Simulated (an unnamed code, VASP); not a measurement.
Fe: VASP beside the unnamed code

Contents of INCAR:

```
ALGO     = Normal         # electronic algorithm
EDIFF    = 1E-6           # SCF threshold, eV
EDIFFG   = -0.02          # ionic threshold
ENCUT    = 600            # plane-wave cutoff, eV
GGA      = PE             # functional
IBRION   = 2              # ionic algorithm
ISIF     = 3              # what is computed and relaxed
ISMEAR   = -1             # smearing method
ISPIN    = 2              # spin polarisation
IVDW     = 12             # dispersion correction
LASPH    = True           # aspherical terms in the spheres
LCHARG   = False          # write CHGCAR
LMAXMIX  = 4              # l up to which the mixer works
LORBIT   = 11             # projections on sites
LREAL    = False          # projectors in reciprocal space
LWAVE    = False          # write WAVECAR
MAGMOM   = 3              # initial moments
NELM     = 150            # most SCF steps
NSW      = 80             # ionic steps
PREC     = Accurate       # precision mode
SIGMA    = 0.05           # smearing width, eV
```

The input KPOINTS:

```
k-points
0
Gamma
  13 13 13
```

POSCAR

```
Fe
1.0
   -1.4430000000      1.4430000000      1.4430000000
    1.4430000000     -1.4430000000      1.4430000000
    1.4430000000      1.4430000000     -1.4430000000
Fe
1
Direct
    0.0000000000      0.0000000000      0.0000000000
```

The input input.yaml:

```yaml
crystal:
  lattice:
    - [-1.443, 1.443, 1.443]
    - [1.443, -1.443, 1.443]
    - [1.443, 1.443, -1.443]
  atoms:
    - { symbol: Fe, position: [0.0, 0.0, 0.0], spin: 3.0 }
kpoints:
  mp_grid: { grid: [13, 13, 13] }
scf:
  occupations: { method: fermi_dirac, width: 0.05 }
hamiltonian:
  xc: pbe
  dispersion: d3bj
  pseudopotentials: { kind: all_electron, lapw: { basis_error: 0.001 } }
magnetization:
  spin_polarized: true
output:
  forces: true
  stress: true
relax:
  f_tol: 0.02
  max_steps: 60
  cell: {}
```

Alike in both runs: task relaxation of cell and atoms; functional PBE; dispersion D3(BJ); k mesh 13 × 13 × 13; occupations fermi-dirac, width 0.05 eV; collinear spin.

```csv
,VASP,unnamed code
version,VASP 6.6.1,unnamed code
potentials or method,"VASP PAW PBE potentials, release 64 (Fe)","all-electron LAPW, scalar-relativistic"
plane-wave cutoff (eV),600,see its input
```

```csv
,VASP,unnamed code,unnamed code less VASP
net moment per atom (μB),2.09,2.08,-0.015
size of the moment on the site where the two differ most (μB),2.09,2.13,+0.045
relaxed volume (Å³/atom),11.00,11.01,+0.014
relaxed cell length with the largest relative difference (Å),2.426,2.427,+0.0010
energy change over the relaxation (meV/atom),-51,-52,-0.8
```

Site moments also hang on the region over which each program counts them. The unnamed code ran all-electron here, so the differences hold the error of VASP's frozen core and of both bases.

Caveats: pairwise dispersion overbinds metals, which lowers pressure and volume (VASP).

Time and hardware:

- unnamed code: 75 s of wall time on 2 threads of an Intel Xeon at 2.5 GHz (Skylake/Cascade Lake), started by `dft run input.yaml --threads 2 --pin off --max-ram 6144MiB --backend cpu --events-out ev --progress --plain --runs-dir out`.

Each run was timed once on a shared host, so it is rough. The unnamed code's time covers its whole relaxation, of 6 steps. The unnamed code was a development build.
